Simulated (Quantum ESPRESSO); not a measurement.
## TiSeS in Quantum ESPRESSO: the effect of functional

The system is TiSeS, a slab with vacuum.

```
S Ti Se
1.0
     3.48827    0.00000    0.00000
    -1.74413    3.02093    0.00000
     0.00000    0.00000   24.10220
S Ti Se
2 2 2
Direct
  0.00000 0.00000 0.31117
  0.00000 0.00000 0.56766
  0.33333 0.66667 0.36636
  0.33333 0.66667 0.62285
  0.66667 0.33333 0.43234
  0.66667 0.33333 0.68883
```

Alike in all runs:

* Program: Quantum ESPRESSO 7.5
* Task: work function
* Potentials or basis: SG15 PBE 1.2
* Cutoff: 952 eV
* Density cutoff: 3810 eV
* k mesh: 9 × 9 × 1
* Occupations: fermi-dirac, width 0.05 eV
* Spin: no spin polarisation

| functional | largest force (eV/Å) | work function (eV) |
| --- | --- | --- |
| LDA | 0.31 | 5.61 |
| PBEsol | 0.23 | 5.44 |
| RPBE | 0.47 | 5.32 |
| revPBE | ? | ? |
| AM05 | 0.22 | 5.35 |
| WC | 0.23 | 5.43 |
| BLYP | 0.55 | 5.17 |

Task: What does the run with functional revPBE give?

Result: Largest force 0.43 eV/Å; work function 5.32 eV.

Caveats: the potentials were made for another functional, which shifts forces and pressure.

Runs at the PBE level aren't shown here.

Timing: 7 timed runs behind this took 6.1 to 6.8 min of wall time each (median 6.3 min), on 2 MPI ranks of Arm Neoverse V2. The hosts were shared, so the times are rough.
